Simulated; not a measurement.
isopropanol on the (001) surface of MoS₂, space group R3m (No. 160) (top face towards +c; held atoms: 1, 2, 3, 4, 5, 6, 7, 8, 9), one molecule per 77.5 Å². Starting structure (random tilt, lowest atom H over a top S site; the molecule's atoms stand last):

```
CELL_PARAMETERS angstrom
9.45885 0.00000 0.00000
-4.72942 8.19160 0.00000
0.00000 0.00000 24.08773
ATOMIC_POSITIONS crystal
S 0.44444 0.22222 0.33212
S 0.44444 0.55556 0.33212
S 0.44444 0.88889 0.33212
S 0.77778 0.22222 0.33212
S 0.77778 0.55556 0.33212
S 0.77778 0.88889 0.33212
S 0.11111 0.22222 0.33212
S 0.11111 0.55556 0.33212
S 0.11111 0.88889 0.33212
Mo 0.22222 0.11111 0.39722
Mo 0.22222 0.44444 0.39722
Mo 0.22222 0.77778 0.39722
Mo 0.55556 0.11111 0.39722
Mo 0.55556 0.44444 0.39722
Mo 0.55556 0.77778 0.39722
Mo 0.88889 0.11111 0.39722
Mo 0.88889 0.44444 0.39722
Mo 0.88889 0.77778 0.39722
S 0.44444 0.22222 0.46231
S 0.44444 0.55556 0.46231
S 0.44444 0.88889 0.46231
S 0.77778 0.22222 0.46231
S 0.77778 0.55556 0.46231
S 0.77778 0.88889 0.46231
S 0.11111 0.22222 0.46231
S 0.11111 0.55556 0.46231
S 0.11111 0.88889 0.46231
C 0.10354 0.34684 0.65130
C 0.15978 0.41770 0.59307
C 0.30057 0.59367 0.59630
O 0.21128 0.32353 0.56358
H 0.06278 0.42101 0.67489
H 0.20451 0.34503 0.67426
H 0.99935 0.22001 0.64829
H 0.05628 0.41773 0.57092
H 0.40669 0.59922 0.61815
H 0.33903 0.64357 0.55376
H 0.26160 0.67103 0.61879
H 0.11111 0.22222 0.55198
```

Level of theory: DFT PBE+D3(BJ), scalar-relativistic, plane waves, PAW. Plane waves to 420 eV, a k mesh through Γ of 2×2×1 on the computed 39-atom cell and Gaussian smearing (0.05 eV); no spin polarisation. A dipole correction removes the field between periodic images along c.

E_ads is per molecule, from the clean relaxed slab and the free relaxed molecule; negative means bound; no zero-point or thermal terms, forces under 0.04 eV/Å, and the free molecule is spin-polarised where open-shell. Heights count from the highest slab atom.

**Question.** How strongly does it adsorb?

**Answer.** -0.38 eV.

**Question.** Does the molecule survive, and how close does it come to the surface?

**Answer.** It stays whole. Its lowest atom lies 2.05 Å over the highest slab atom; shortest contacts H–S 2.70 Å.

**Question.** How does the dipole along +c change?

**Answer.** The dipole changes by -0.030 e·Å a cell.

Each end is the local minimum that its start leads to.

Wall time of the runs, where recorded: PBE+D3(BJ) single point (3 runs, 12 to 39 atoms), 1.5 to 6.7 s each on 8 threads; PBE+D3(BJ) cell relaxation (3 atoms), 31 s on one thread; PBE+D3(BJ) relaxation (4 runs, 12 to 39 atoms), 14 s to 5.9 min each on 4 to 8 threads. They ran on various AMD EPYC, Arm Neoverse and Intel Xeon processors. Launch command of the longest: `dft run input.yaml --threads 8 --pin off --max-ram 20480MiB --backend cpu --events-out ev --progress --plain --runs-dir out`. Each time covers all that its run computed. The hosts were shared, and the program was a development build.
